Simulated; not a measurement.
YbSb: changes ranked by their effect on the pressure

```yaml
crystal:
  lattice:
    - [0.00000, 2.96100, 2.96100]
    - [2.96100, 0.00000, 2.96100]
    - [2.96100, 2.96100, 0.00000]
  atoms:
    - { symbol: Yb, position: [0.00000, 0.00000, 0.00000] }
    - { symbol: Sb, position: [0.50000, 0.50000, 0.50000] }
```

Atoms are numbered in the order listed.

The geometry is COD entry 9008773, unchecked; take it as a test cell.

Semilocal functionals without a Hubbard term describe localised f shells poorly; where the shell is localised, the real material differs.

The calculation used an electronic-structure code, DFT, PBE, all-electron LAPW, scalar-relativistic.

Numerical set-up: a Γ-centred 11×11×11 k mesh, Fermi–Dirac smearing of 0.05 eV, basis error target 0.5 meV/atom, no spin polarisation.

Spin–orbit coupling is off unless a change turns it on.

In this reference run the pressure is 9.3 GPa (positive in compression). Each change below is made alone, on the same k mesh, with fractional coordinates held unless an atom is moved; x, y and z are the Cartesian axes.

(1) One change shifts the pressure by +0.4 GPa. Which?
A. volume scaled by 0.98
B. x and y strained by -3 %, z held
C. atom 2 (Sb) moved by (0.0693, 0.0693, 0.0693) Å
D. volume scaled by 1.02

Answers

(1) C. The others give: volume scaled by 0.98, +1.7 GPa; x and y strained by -3 %, z held, +5.6 GPa; volume scaled by 1.02, -1.5 GPa.

Run times: 5 timed runs behind this (inputs of 2 atoms) took 39 s to 3.4 min of wall time each (median 48 s), on one thread (processor not recorded). The program was a development build.
